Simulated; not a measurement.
Input and command of a calculation (plane waves; scalar-relativistic PAW potentials unless the input names others):

```yaml
crystal:
  lattice:
    - [4.0148756536, 0.0, 0.0]
    - [-2.0074378268, 3.4769843091, 0.0]
    - [2.0074378268, -1.1589947697, 3.2635629324]
  atoms:
    - { symbol: Ga, position: [0.0, 0.0, 0.0], spin: 0.5 }
    - { symbol: As, position: [0.75, 0.25, 0.75], spin: 0.5 }
basis:
  ecutwfc: 500
kpoints:
  mp_grid: { grid: [9, 9, 8] }
hamiltonian:
  xc: rpbe
scf:
  occupations: { method: gaussian, width: 0.02 }
  eigensolver: { kind: davidson }
output:
  forces: true
  eigenvalues: true
  stress: true
relax:
  adjacent_minimum: "off"
  f_tol: 0.01
  max_steps: 50
  cell: { fix: [a, b, gamma], stress_tol: 0.1 }
magnetization:
  spin_polarized: true
```

```bash
dft run input.yaml --threads 2 --pin off --max-ram 5120MiB --backend cpu --events-out ev --progress --plain --runs-dir out
```

Abridged log:
```
Warning: crystal.symmetry: narrowed to the stabiliser of the k-point mesh — unitary ops 6 → 2; excluded 4 operations that carry a point of the 9×9×8 mesh (shift [0, 0, 0]) off the mesh (the run samples exactly the mesh kpoints.mp_grid names, as under crystal.symmetry.detect: false, and its converged state has the mesh's symmetry, not the crystal's; ε∞, the Born charges and the force constants of a linear response (`dielectric:` by the response, `phonons.method: dfpt`) are averaged over those of the crystal's operations that the state keeps within a tolerance, where `mesh_tensors`, `unaveraged_ ...
Basis set: ecut = 500 eV, 1175 PW (Γ), exchange–correlation on 60×60×60 points (8 copies of the dense FFT grid, shifted against one another)
Bands: 19, of which v1, the nominal top of the filled ones, is band 14 counted from 1 (13 counted from 0)
Symmetry: 2 space group operations
k-points: 185 of 648 (time reversal used)
SCF iter   1: F=—  HF=-8651.284806 eV  |F-HF|=—  |Δ(HF+E_count)|=         —  Δρ=4.97e-2 (↑4.62e-2 ↓4.97e-2) dr2=6.49e-1  dr2_m=8.18e-1  M=0.000 μB ∫|m|=0.025 μB  β_m=0.30  ethr=2.24e-3  ⟨swp⟩=4.4  Hψ=36799  notcnv=0
SCF iter   2: F=—  HF=-8651.232698 eV  |F-HF|=—  |Δ(HF+E_count)|=   5.21e-2  Δρ=3.52e-2 (↑3.15e-2 ↓3.52e-2) dr2=2.01e-1  dr2_m=4.04e-1  M=0.000 μB ∫|m|=0.019 μB  β_m=0.30  ethr=2.24e-3  ⟨swp⟩=2.7  Hψ=14370  notcnv=0  defer=27
SCF iter   3: F=—  HF=-8651.255839 eV  |F-HF|=—  |Δ(HF+E_count)|=   2.31e-2  Δρ=2.40e-2 (↑2.11e-2 ↓2.40e-2) dr2=2.76e-2  dr2_m=2.03e-1  M=0.000 μB ∫|m|=0.011 μB  β_m=0.30  ethr=7.19e-4  ⟨swp⟩=3.4  Hψ=17047  notcnv=0  defer=32
SCF iter   4: F=—  HF=-8651.272008 eV  |F-HF|=—  |Δ(HF+E_count)|=   1.62e-2  Δρ=1.56e-2 (↑1.53e-2 ↓1.56e-2) dr2=3.82e-4  dr2_m=9.93e-2  M=0.000 μB ∫|m|=0.009 μB  β_m=0.30  ethr=1.16e-6  ⟨swp⟩=4.1  Hψ=38768  notcnv=0  defer=19
SCF iter   5: F=—  HF=-8651.277587 eV  |F-HF|=—  |Δ(HF+E_count)|=   5.58e-3  Δρ=1.11e-2 (↑1.06e-2 ↓1.11e-2) dr2=1.34e-4  dr2_m=4.92e-2  M=0.000 μB ∫|m|=0.007 μB  β_m=0.30  ethr=1.16e-6  ⟨swp⟩=4.0  Hψ=20685  notcnv=0  defer=8
SCF iter   6: F=—  HF=-8651.280586 eV  |F-HF|=—  |Δ(HF+E_count)|=   3.00e-3  Δρ=7.73e-3 (↑7.56e-3 ↓7.73e-3) dr2=2.42e-5  dr2_m=2.44e-2  M=0.000 μB ∫|m|=0.005 μB  β_m=0.30  ethr=4.80e-7  ⟨swp⟩=3.5  Hψ=17529  notcnv=0  defer=7
Mixer restart at iter 6: flushing history
spin-set hold released at iteration 6 (site moments contracting): the magnetisation degrees of freedom join the quasi-Newton model from the next iteration; the mixer history was flushed
SCF iter   7: F=—  HF=-8651.282020 eV  |F-HF|=—  |Δ(HF+E_count)|=   1.43e-3  Δρ=5.43e-3 (↑5.32e-3 ↓5.43e-3) dr2=1.05e-5  dr2_m=1.21e-2  M=0.000 μB ∫|m|=0.004 μB  β_m=0.65  ethr=8.65e-8  ⟨swp⟩=3.5  Hψ=15734  notcnv=0  defer=4
SCF iter   8: F=—  HF=-8651.283446 eV  |F-HF|=—  |Δ(HF+E_count)|=   1.43e-3  Δρ=5.75e-5 (↑3.01e-5 ↓5.75e-5) dr2=1.54e-6  dr2_m=3.91e-7  M=0.000 μB ∫|m|=0.000 μB  β_m=0.73  ethr=3.75e-8  ⟨swp⟩=4.0  Hψ=23167  notcnv=0  defer=3
   ...
SCF iter   6: F=-8651.307569 eV  HF=-8651.307569 eV  |F-HF|=2.36e-11  |Δ(HF+E_count)|=   1.17e-9  Δρ=4.19e-7 (↑4.09e-7 ↓4.19e-7) dr2=6.52e-11  dr2_m=5.22e-11  M=0.000 μB ∫|m|=0.000 μB  β_m=0.66  ethr=1.72e-12  ⟨swp⟩=4.0  Hψ=17638  notcnv=0
SCF iter   7: F=-8651.307569 eV  HF=-8651.307569 eV  |F-HF|=9.09e-12  |Δ(HF+E_count)|=  1.09e-10  Δρ=1.30e-7 (↑1.15e-7 ↓1.30e-7) dr2=1.02e-11  dr2_m=4.47e-12  M=0.000 μB ∫|m|=0.000 μB  ethr=1.00e-12  ⟨swp⟩=3.0  Hψ=15540  notcnv=0
the search or the solves at the SCF's close seem to have found levels that the self-consistency loop had missed (the run counts 2). By its estimate they hold under 1e-12 electrons; where the run keeps them, the occupations were computed again with them
the starting moments were not kept: the SCF closed with an absolute magnetisation of 1.8e-6 μB, where they sum to 1 μB in size (2 sites). That is at most 0.1 of that sum. Measured as dr2_m measures the in/out step, that magnetisation stands 4.4e-13 eV from none, at or under the dr2_threshold of 1.0e-7 eV: it is no larger than a step whose dr2_m would equal this threshold.
SCF 4 converged in 7 iterations: F = -8651.307569 eV  dr2 = 1.02e-11
  Residual-converged pass: ⟨swp⟩=2.0  Hψ=8326  notcnv=0  max |occ|·‖R‖ = 6.8e-6 eV (tolerance 6.8e-6 eV) dr2=1.01e-11  dr2_m=4.54e-12  dr2_onsite=6.14e-12  max |Δocc| = 1.4e-24
relax step   4: F+E_penalty+E_count = -8651.30756888 eV  Δ(F+E_penalty+E_count) = -7.522e-5 eV  max|allowed force component| = 1.885e-4 eV/Å  Δτ_max = 0.0015 Å  P = +2.139 GPa  Ω = 47.178 Å³  energy of the carried Pulay correction = -1.626e-4 eV  fix = [a, b, gamma]  reactions: a +3.213, b +3.213 GPa; gamma -1.862 GPa/rad (7 SCF iters, dr2 threshold 1.03e-7 eV, accepted)
Initial wavefunctions: pseudopotential atomic-orbital guess (no wavefunctions were taken with the density)
SCF iter   1: F=—  HF=-8651.307455 eV  |F-HF|=—  |Δ(HF+E_count)|=         —  Δρ=6.55e-5 (↑6.55e-5 ↓6.55e-5) dr2=3.21e-7  dr2_m=4.60e-12  M=0.000 μB ∫|m|=0.000 μB  β_m=0.30  ethr=3.35e-6  ⟨swp⟩=11.3  Hψ=54798  notcnv=14
SCF iter   2: F=—  HF=-8651.307616 eV  |F-HF|=—  |Δ(HF+E_count)|=   1.61e-4  Δρ=4.65e-5 (↑4.65e-5 ↓4.65e-5) dr2=2.00e-7  dr2_m=2.64e-12  M=0.000 μB ∫|m|=0.000 μB  β_m=0.55  ethr=1.15e-9  ⟨swp⟩=4.3  Hψ=20534  notcnv=0
SCF iter   3: F=—  HF=-8651.307766 eV  |F-HF|=—  |Δ(HF+E_count)|=   1.50e-4  Δρ=7.67e-6 (↑7.67e-6 ↓7.67e-6) dr2=2.27e-8  dr2_m=1.88e-13  M=0.000 μB ∫|m|=0.000 μB  β_m=0.50  ethr=7.14e-10  ⟨swp⟩=3.2  Hψ=13757  notcnv=0
SCF iter   4: F=—  HF=-8651.307770 eV  |F-HF|=—  |Δ(HF+E_count)|=   3.91e-6  Δρ=1.50e-6 (↑1.50e-6 ↓1.50e-6) dr2=1.03e-9  dr2_m=6.57e-14  M=0.000 μB ∫|m|=0.000 μB  β_m=0.60  ethr=3.66e-12  ⟨swp⟩=3.3  Hψ=31320  notcnv=0
SCF iter   5: F=—  HF=-8651.307772 eV  |F-HF|=—  |Δ(HF+E_count)|=   1.61e-6  Δρ=2.48e-7 (↑2.48e-7 ↓2.48e-7) dr2=1.27e-10  dr2_m=8.05e-15  M=0.000 μB ∫|m|=0.000 μB  β_m=0.65  ethr=3.66e-12  ⟨swp⟩=3.0  Hψ=14164  notcnv=0
SCF iter   6: F=-8651.307772 eV  HF=-8651.307772 eV  |F-HF|=4.37e-11  |Δ(HF+E_count)|=   1.18e-9  Δρ=7.99e-8 (↑7.95e-8 ↓7.99e-8) dr2=8.22e-12  dr2_m=2.23e-15  M=0.000 μB ∫|m|=0.000 μB  ethr=1.00e-12  ⟨swp⟩=3.0  Hψ=13453  notcnv=0
the search or the solves at the SCF's close seem to have found levels that the self-consistency loop had missed (the run counts 2). By its estimate they hold under 1e-12 electrons; where the run keeps them, the occupations were computed again with them
the starting moments were not kept: the SCF closed with an absolute magnetisation of 7.6e-8 μB, where they sum to 1 μB in size (2 sites). That is at most 0.1 of that sum. Measured as dr2_m measures the in/out step, that magnetisation stands 7.5e-16 eV from none, at or under the dr2_threshold of 8.0e-11 eV: it is no larger than a step whose dr2_m would equal this threshold.
SCF 5 converged in 6 iterations: F = -8651.307772 eV  dr2 = 8.22e-12
  Residual-converged pass: ⟨swp⟩=3.0  Hψ=16018  notcnv=0  max |occ|·‖R‖ = 1.9e-7 eV (tolerance 1.9e-7 eV) dr2=7.45e-12  dr2_m=3.01e-15  dr2_onsite=3.91e-12  max |Δocc| = 6.4e-23
SCF converged after 6 iterations
Magnetization: 0.0000 μB (14.0000 up, 14.0000 down)
Absolute magnetization: 0.0000 μB (∫|ρ↑−ρ↓|, with the PAW one-centre terms)
Spin contamination: 0.0000 ħ² per cell (⟨S²⟩ above its minimum at these occupations)
Per-site moments (μB) at R_I (Å): [(-3.48854795e-9, 1.02134489), (3.93023643e-9, 1.02134489)]
Free energy (F): -8651.307772 eV
Harris-Foulkes:  -8651.307772 eV  (|F-HF|=4.37e-11)
Internal energy: -8651.307772 eV  (E = F + TS)
E sigma→0 (E₀):  -8651.307772 eV
Fermi energy:    7.907626 eV
--- Forces (eV/Å), atoms counted from 1 ---
  atom   1  Ga    -0.00000036     0.00000021     0.00015937
  atom   2  As     0.00000034    -0.00000020    -0.00015932
--- Stress (GPa, compression-positive) ---
        3.212737       0.005303       0.000325
        0.005303       3.218861      -0.000188
        0.000325      -0.000188      -0.001699
  P = ⅓ Tr σ = 2.1433 GPa (21.433 kbar)
--- Relaxed structure (4 steps of the walk, 4 accepted, 1 SCFs on fresh bases) ---
  F+E_penalty+E_count = -8651.30777151 eV   max|allowed force component| = 1.593e-4 eV/Å   (the final SCF, on the basis selected at the relaxed cell)
  cell:  # Å, volume = 47.1780 Å³
    - [4.01487562, 1.81999746e-8, 0.00050311]
    - [-2.00743779, 3.47698429, -0.00050311]
    - [2.00784677, -1.15923087, 3.37993160]
  atoms:
    - { symbol: Ga, position: [-0.00126940, 0.00126940, 0.00380830] }
    - { symbol: As, position: [0.75126940, 0.24873059, 0.74619169] }
```

Apart from outputs and empty bands, the input differs from a reference run on usual settings in scf.eigensolver.kind: not typed → "davidson"; hamiltonian.xc: "r2scan" → "rpbe"; magnetization: not typed → {"spin_polarized": true} (random starting moments). The reference, at the same start, ended its own course with a relaxed volume of 22.82 Å³/atom, pressure -0.22 GPa, largest force 0.001 eV/Å, gap on the mesh 0.92 eV. This run converged in 43 SCF iterations over all its steps (reference: 17) with a total energy on another zero, a relaxed volume of 23.59 Å³/atom, pressure 2.14 GPa, largest force 0.000 eV/Å, gap on the mesh 0.23 eV.

The run took 120 s on 2 threads of Intel(R) Xeon(R) Platinum 8259CL CPU @ 2.50GHz (Skylake/Cascade Lake), on a shared host, peak memory 0.58 GiB.